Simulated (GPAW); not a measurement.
Runs of GPAW 26.7.0 on SnAs. The structure is cubic, space group Fm-3m (No. 225). The conventional cell has a = 5.681 Å, b = 5.681 Å, c = 5.681 Å, α = 90.00°, β = 90.00°, γ = 90.00°. Around Sn (site symmetry m-3m) lie 6 As at 2.84 Å. As (site symmetry m-3m) has 6 Sn at 2.84 Å as nearest neighbours. 

```tsv
task	level	potentials or basis	spin	cell	k mesh	cutoff (eV)	smearing	maxiter	exx fraction	band path	band points	spin axis theta (degrees)	mesh quality	gap on the mesh (eV)	pressure (GPa)
hybrid scf	SCAN0	GPAW PAW data sets (gpaw-data 1.2.1), pw	off	as given	4 × 4 × 4	500	fermi-dirac 0.05 eV	40	0.25	-	-	-	coarse	none	-
band structure	r2SCAN	GPAW PAW data sets (gpaw-data 1.2.1), pw	SOC, no magnetisation	as given	6 × 6 × 6	600	fermi-dirac 0.05 eV	150	-	GXWKGLUWLK,UX	80	90	not flagged	-	2.4
hybrid scf	r2SCANh	GPAW PAW data sets (gpaw-data 1.2.1), pw	off	as given	4 × 4 × 4	400	fermi-dirac 0.05 eV	40	0.1	-	-	-	coarse	none	-
band structure	TPSS	GPAW PAW data sets (gpaw-data 1.2.1), pw	SOC, no magnetisation	as given	7 × 7 × 7	600	fermi-dirac 0.05 eV	150	-	GXWKGLUWLK,UX	60	90	not flagged	-	(b)
single point	PBEsol	PAW data sets generated in the run's folder for this functional, pw	off	as given	7 × 7 × 7	450	fermi-dirac 0.05 eV	120	-	-	-	-	not flagged	none	0.1
phonons	PBEsol+D3	PAW data sets generated in the run's folder for this functional, pw	off	atoms relaxed	8 × 8 × 8	510	fermi-dirac 0.05 eV	150	-	-	-	-	not flagged	none	-0.4
single point	LDA	the program's PAW data sets (release 1.2.1) made for this functional, pw	off	as given	8 × 8 × 8	600	gaussian 0.02 eV	150	-	-	-	-	not flagged	none	-0.5
relaxation of cell and atoms	BLYP+D3(BJ)	PAW data sets generated in the run's folder for this functional, pw	off	relaxed	8 × 8 × 8	600	fermi-dirac 0.05 eV	150	-	-	-	-	not flagged	none	0.0
single point	PBE0	GPAW PAW data sets (gpaw-data 1.2.1), pw	off	as given	4 × 4 × 4	450	fermi-dirac 0.05 eV	60	-	-	-	-	coarse	none	-
band structure	BLYP	PAW data sets generated in the run's folder for this functional, pw	off	as given	8 × 8 × 8	600	fermi-dirac 0.05 eV	150	-	GXWKGLUWLK,UX	60	-	not flagged	-	10.0
band structure	PBEsol	PAW data sets generated in the run's folder for this functional, pw	SOC, no magnetisation	as given	6 × 6 × 6	600	fermi-dirac 0.05 eV	150	-	GXWKGLUWLK,UX	60	0	not flagged	-	(a)
```

Question: Estimate the missing entries.

Answer: (a) 0.9; (b) 3.3.

Caveats: some runs use coarse meshes; the PAW data sets were made with another functional, which shifts forces and pressure a little (some runs); exact exchange converges slowly with the k mesh, and this mesh is small (some runs); spin-orbit coupling was added after a scalar SCF, so levels and gaps hold it while energy, forces, pressure and moments don't (some runs); this program's spin-orbit splittings come out too wide for heavy elements (some runs); the scaled meta-GGA exchange is a class typed in the script (some runs); the cutoff is short for stress and forces, so pressures can be off by a GPa or more (some runs); pairwise dispersion overbinds metals, which lowers pressure and volume (some runs).

A k mesh can miss the band edges, and the runs leave out spin-orbit coupling on As, Sn.

A gap of «none» marks a metal or a gap under the smearing width.

Not every run made on this cell is shown here.

Cost: 11 timed runs behind this needed 6.8 s to 63 min of wall time each (median 2.2 min), on 1 to 4 threads or MPI ranks of various Arm Neoverse and Intel Xeon processors. For example: PBEsol single point, 6.8 s on one thread; PBEsol band structure, 42 s on one thread; BLYP band structure, 44 s on one thread; TPSS band structure, 2.2 min on one thread; r2SCAN band structure, 2.7 min on one thread; PBE0 single point, 10 min on 4 MPI ranks. Each time covers all that its run computed. The hosts were shared with other jobs, which can slow a run.
